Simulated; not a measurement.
The system is TaF3.

```xyz
4
Lattice="3.9012 0.0000 0.0000 0.0000 3.9012 0.0000 0.0000 0.0000 3.9012" Properties=species:S:1:pos:R:3 pbc="T T T"
Ta    0.0000    0.0000    0.0000
F     0.0000    0.0000    1.9506
F     0.0000    1.9506    0.0000
F     1.9506    0.0000    0.0000
```

Base run:

```yaml
Program: an electronic-structure code
Functional: PBE
Potentials_or_basis: built-in PAW soft_1
Cutoff: 420 eV
Density_cutoff: 1680 eV
k_mesh: 7 × 7 × 7
Occupations: fermi-dirac, width 0.05 eV
Spin: no spin polarisation
```

Its results: band gap on the k mesh none (metal or under the smearing width); pressure 25.6 GPa.

Question: The run is repeated on the same cell with these changes: potentials or basis from built-in PAW soft_1 to PseudoDojo standard (PBE files); cutoff from 420 eV to 1143 eV; density cutoff from 1680 eV to 4572 eV. What comes out?

Answer: Band gap on the k mesh none (metal or under the smearing width); pressure 24.7 GPa.

Caveats: so large a pressure means that the cell lies far from this level's equilibrium, or that cutoff or potentials fall short.

Not every run made on this cell is shown here.

Wall times with 4 atoms in the input: PBE single point, 1.5 s on one thread of Intel Xeon at 2.3 GHz; PBE band structure, 8.9 s on 2 threads of Intel Xeon at 2.7 GHz. Each time covers all that its run computed. The hosts were shared, so the times are rough. The program was a development build.
